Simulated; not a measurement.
YHSe: hydrostatic pressure series

These are results of DFT PBE, scalar-relativistic, plane waves, PAW, not measurements. (420 eV cutoff, 9×9×8 k-mesh, Gaussian smearing of 0.02 eV, no spin polarisation)

Starting point, cell and atoms relaxed:

```yaml
crystal:
  lattice:
    - [3.84428, 0.00000, 0.00000]
    - [-1.92214, 3.32925, 0.00000]
    - [0.00000, 0.00000, 3.91692]
  atoms:
    - { symbol: Y, position: [0.00000, 0.00000, 0.00000] }
    - { symbol: H, position: [0.33333, 0.66667, 0.00000] }
    - { symbol: Se, position: [0.66667, 0.33333, 0.50000] }
```

Cell and atoms are relaxed at each pressure within the symmetry of the start, at zero temperature, so transitions that lower the symmetry aren't seen. The k-mesh given is that at zero pressure and may differ at others. a, b and c are the lengths of the cell vectors above. Gaps are Kohn–Sham gaps over the whole zone.

```
P (GPa) V (Å³/atom) V/V0  a (Å) b (Å) c (Å)
     -2        17.13  1.025  3.876  3.876  3.951
      0        16.71  1.000  3.844  3.844  3.917
      2        16.33  0.977  3.815  3.815  3.886
      5        15.82  0.947  3.776  3.776  3.845
     10        15.13  0.905  3.720  3.720  3.788
     20        14.08  0.843  3.631  3.631  3.699
     40        12.68  0.759  3.504  3.504  3.576
```

Question: What bulk modulus and pressure derivative fit these points?

Answer: A third-order Birch–Murnaghan fit gives B0 = 82 GPa and B0' = 4.1.

Question: What does pressure do to the gap?

Answer: The gaps are 1.54 eV at -2 GPa, 1.54 eV at 0 GPa, 1.54 eV at 2 GPa, 1.53 eV at 5 GPa, 1.53 eV at 10 GPa, 1.52 eV at 20 GPa, 1.49 eV at 40 GPa.

Time and hardware: 14 of the runs behind this (inputs of 3 atoms) needed 7.5 to 42 s of wall time each (median 16 s), on 1 to 4 threads of Arm Neoverse V2 (where recorded). Among them: PBE cell relaxation, 7.5 s on 4 threads. Some hosts were shared with other jobs. The program was a development build.
